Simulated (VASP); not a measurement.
The system is ZnSe (Stilleite).

```xyz
2
Lattice="0.0000 2.8338 2.8338 2.8338 0.0000 2.8338 2.8338 2.8338 0.0000" Properties=species:S:1:pos:R:3 pbc="T T T"
Se    4.2485    4.2869    4.2704
Zn   -0.0333   -0.0132   -0.0337
```

The cell isn't the ideal one: atoms moved at random, drawn with an rms of 0.05 Å.

| Property | Result |
| --- | --- |
| Program | VASP 6.6.1 |
| Task | relaxation of the atoms |
| Functional | PBE |
| Dispersion | MBD-FI |
| Potentials or basis | VASP PAW PBE potentials, release 64 (Se_GW, Zn_GW) |
| Cutoff | 550 eV |
| k mesh | 8 × 8 × 8 |
| Occupations | gaussian, width 0.05 eV |
| Spin | no spin polarisation |

At the start: pressure 0.8 GPa; volume 22.76 Å³/atom.

**Question.** Where does the relaxation end?

**Answer.** Over 6 steps the energy falls by 9.6 meV/atom; space group F-43m (No. 216, to 0.05 Å).

Step by step:
| step | energy change (eV) | largest force (eV/Å) | pressure (GPa) |
| --- | --- | --- | --- |
| 1 | 0.0000 | 0.5112 | 0.76 |
| 2 | -0.0167 | 0.1739 | 0.58 |
| 3 | -0.0192 | 0.0300 | 0.55 |
| 4 | -0.0192 | 0.0289 | 0.54 |
| 5 | -0.0192 | 0.0092 | 0.54 |
| 6 | -0.0192 | 0.0029 | 0.54 |

Final structure:
```cif
data_structure
_symmetry_space_group_name_H-M 'P 1'
_symmetry_Int_Tables_number 1
_cell_length_a 4.0076
_cell_length_b 4.0076
_cell_length_c 4.0076
_cell_angle_alpha 60.000
_cell_angle_beta 60.000
_cell_angle_gamma 60.000
_cell_volume 45.51
loop_
_atom_site_label
_atom_site_type_symbol
_atom_site_fract_x
_atom_site_fract_y
_atom_site_fract_z
_atom_site_occupancy
Se1 Se 0.75400 0.74356 0.75006 1
Zn1 Zn 0.00386 0.99365 0.00020 1
```

Run time: the VASP run behind this (2 atoms in its input) needed 8.3 min (wall time) on one MPI rank of Intel Xeon Platinum 8488C (Sapphire Rapids). Command: `mpirun -np 1 vasp_std > vasp.out`. The host was shared with other jobs.
